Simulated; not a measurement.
Input and command of a calculation (plane waves; scalar-relativistic PAW potentials unless the input names others):

```yaml
crystal:
  lattice:
    - [4.5507673433, 0.0014345211, 0.0353066178]
    - [-0.0014345211, -4.6021388875, 0.0918053315]
    - [-0.0353066178, 0.0918053315, -4.4629778977]
  atoms:
    - { symbol: Ga, position: [0.007094885, 0.5011698914, 0.4982578712] }
    - { symbol: Ga, position: [0.4677580168, -0.0014040831, 0.4832419164] }
    - { symbol: Ga, position: [0.5187825363, 0.4915677648, 0.009468531] }
    - { symbol: Ga, position: [0.0170959733, 0.017185786, 0.0112650132] }
    - { symbol: "N", position: [0.7351461615, 0.7412563267, 0.7552691229] }
    - { symbol: "N", position: [0.2355106587, 0.2555057738, 0.7430431651] }
    - { symbol: "N", position: [0.2533873642, 0.7431799375, 0.245182484] }
    - { symbol: "N", position: [0.7652244042, 0.2515386029, 0.2542718962] }
basis:
  ecutwfc: 420
kpoints:
  mp_grid: { grid: [6, 6, 6] }
hamiltonian:
  xc: lda
scf:
  occupations: { method: gaussian, width: 0.05 }
  max_iter: 100
output:
  forces: true
  eigenvalues: true
  stress: true
magnetization:
  spin_polarized: many
```

```bash
dft run input.yaml --threads 2 --pin off --max-ram 5120MiB --backend cpu --events-out ev --progress --plain --runs-dir out
```

Question: What will the program do with this input?

Answer: The program refuses it, because of a value of the wrong type (magnetization.spin_polarized: not typed → "many"). Without that key it is accepted.

Abridged log:
```
Error: YAML parse error: error: line 29 column 19: invalid boolean (strict mode expects true/false)
  --> <input>:29:19
   |
27 |   stress: true
28 | magnetization:
29 |   spin_polarized: many
   |                   ^ invalid boolean (strict mode expects true/false)
```